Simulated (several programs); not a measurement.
## Many methods on one cell: NaCoO2 (R-3m)

Measured values to be reproduced:
- volume: 9.402 Å³ an atom (from the lattice constants; a, hexagonal setting; “Crystal Structure and Elementary Properties of NaxCoO2 (x = 0.32, 0.5, 0.6, 0.75, and 0.92) in the Three-Layer NaCoO2 Family”; Literature value from earlier single-crystal work, quoted in the introduction; 2006; arxiv:cond-mat/0601587)

A 4-atom cell of NaCoO2 (R-3m) from a materials database, relaxed with r2SCAN in the unnamed code, was computed with several methods. It is trigonal, R-3m (No. 166); conventional cell a = 2.882 Å, c = 15.481 Å, 9.28 Å³ an atom. Around Na lie 6 O at 2.31 Å; around Co lie 6 O at 1.93 Å; around O lie 3 Co at 1.93 Å and 3 Na at 2.31 Å. The values are computed, spin-unpolarised.

```
Na Co O
1.0
     1.44075    0.83182    5.16018
    -1.44075    0.83182    5.16018
     0.00000   -1.66364    5.16018
Na Co O
1 1 2
Direct
  0.00000 0.00000 0.00000
  0.50000 0.50000 0.50000
  0.23018 0.23018 0.23018
  0.76982 0.76982 0.76982
```

Gaps and times are for a single point on this cell; volume and bulk modulus come from each method's own relaxation or energy curve at fixed shape, which is too stiff where a cell has free coordinates or axes. Times are rough, from shared hosts (Arm Neoverse N1; Arm Neoverse V1; Intel Xeon 6975P-C). A double dagger marks a value from a curve with shape and coordinates held. A star marks a curve whose lowest point is an end point. Gaps from k meshes are read at a limited set of points (mesh, symmetry points, PBE's band edges), so each method's own least gap may be somewhat smaller. Minimal bases can be far off for gaps. Times of the plane-wave ladder aren't listed, since it ran on unlike processors and cards. The open d shell was run without spin, which may not be the ground state of these methods, hybrids least of all. GLLB-SC's gap includes the derivative discontinuity. d marks a direct gap, i an indirect one (no mark: not told apart), a dash a value that wasn't computed or didn't pass its checks.

| method | kind | gap (eV) | own volume (Å³/atom) | bulk modulus (GPa) | atoms computed | processor time |
| --- | --- | --- | --- | --- | --- | --- |
| PBEsol | semilocal | – | 9.26 | – | 4 | – |
| light PBE (260 eV and a coarse mesh) | light plane-wave | 0.90 i | – | – | 4 | 0.65 s |
| PBE | semilocal | 0.98 i | 9.64 | 168‡ | 4 | – |
| LDA | semilocal | 0.75 i | 8.88 | – | 4 | – |
| r2SCAN | semilocal | 1.77 i | 9.28 | 192‡ | 4 | – |
| PBE/single zeta (GPAW) | small basis | 1.09 i | – | – | 4 | – |
| GLLB-SC (GPAW) | model potential | 2.47 | – | – | 4 | – |
| PBE/SZV (CP2K) | small basis | 0.98 i | 10.17*‡ | 149*‡ | 4 | – |
| PBE/DZVP (CP2K) | small basis | 1.01 i | 9.67‡ | 164‡ | 4 | – |
| LC-ωPBE | hybrid | 9.48 i | – | – | 4 | – |
| PBE0 | hybrid | 4.88 i | – | – | 4 | – |
| HSE06 | hybrid | 4.10 i | 9.25 | – | 4 | – |
| DDH-PBE0 | hybrid | 3.03 i | – | – | 4 | – |
| r2SCAN0 | hybrid | 5.53 i | – | – | 4 | – |

Volumes against r2SCAN's: PBEsol -0.2 %, PBE +4.0 %, LDA -4.3 %, HSE06 -0.2 %.

Comparison with experiment:
- Volume, measured 9.402 Å³ an atom: PBEsol -1.5 %, PBE +2.6 %, LDA -5.5 %, r2SCAN -1.3 %, HSE06 -1.6 %.
The calculations are for a static lattice; samples hold vibrations, temperature and, in optical gaps, excitons. A measured value is shown where most reports agree with it, and only for the quantities listed.
